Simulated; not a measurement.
Straining YSb

Level of theory: DFT PBEsol, scalar-relativistic, plane waves, PAW. Settings: 420 eV cutoff, 12×12×10 k-mesh, Gaussian smearing of 0.10 eV, no spin polarisation.

Reference structure (relaxed):

```
Y Sb
1.0
     3.05851    3.05851    0.00000
    -3.05851    3.05851    0.00000
     0.00000    0.00000    6.11703
Y Sb
2 2
Direct
  0.50000 0.50000 0.00000
  0.00000 0.00000 0.50000
  0.00000 0.00000 0.00000
  0.50000 0.50000 0.50000
```

Deformation: uniaxial strain along a, with the lengths of b and c and the atoms relaxed and the angles held, all within the symmetry that the strain leaves. Energies are extrapolated to zero smearing. Stress is positive in compression, on the Cartesian axes of the cell above.

| strain (%) | ΔE (meV/atom) | a (Å) | b (Å) | c (Å) | σxx (GPa) | σyy (GPa) | σzz (GPa) | σyz (GPa) | σxz (GPa) | σxy (GPa) |
| --- | --- | --- | --- | --- | --- | --- | --- | --- | --- | --- |
| -6.0 | ? | 4.066 | ? | ? | ? | ? | ? | ? | ? | ? |
| -4.0 | 10.8 | 4.152 | 4.429 | 6.126 | 1.48 | 1.48 | 0.00 | 0.00 | 0.00 | 1.48 |
| -2.0 | 2.7 | 4.239 | 4.376 | 6.122 | 0.74 | 0.74 | 0.00 | 0.00 | 0.00 | 0.74 |
| +0.0 | 0.0 | 4.325 | 4.325 | 6.117 | -0.01 | -0.01 | -0.01 | 0.00 | 0.00 | 0.00 |
| +2.0 | 2.7 | 4.412 | 4.276 | 6.111 | -0.75 | -0.75 | -0.01 | 0.00 | 0.00 | -0.74 |
| +4.0 | 10.4 | 4.498 | 4.228 | 6.104 | -1.46 | -1.46 | 0.01 | 0.00 | 0.00 | -1.46 |
| +6.0 | ? | 4.585 | ? | ? | ? | ? | ? | ? | ? | ? |

**Question.** Fill in the row at -6.0 %.

**Answer.** ΔE 24.3 meV/atom; b 4.483 Å; c 6.130 Å; σxx 2.20 GPa; σyy 2.20 GPa; σzz 0.01 GPa; σyz 0.00 GPa; σxz 0.00 GPa; σxy 2.19 GPa.

**Question.** Fill in the row at +6.0 %.

**Answer.** ΔE 23.1 meV/atom; b 4.183 Å; c 6.097 Å; σxx -2.18 GPa; σyy -2.18 GPa; σzz 0.00 GPa; σyz 0.00 GPa; σxz 0.00 GPa; σxy -2.18 GPa.

Wall-clock times with 4 atoms in the input, where recorded: PBEsol single point, 15 s on one thread of Intel Xeon 6975P-C (Granite Rapids); PBEsol cell relaxation (6 runs), 4.8 to 7 min each on one thread of Arm Neoverse V1. Launch command: `dft run input.yaml --threads 1 --pin off --max-ram 2560MiB --backend cpu --events-out ev --progress --plain --runs-dir out`. This isn't a like-for-like benchmark. The hosts were shared with other jobs. The program was a development build.
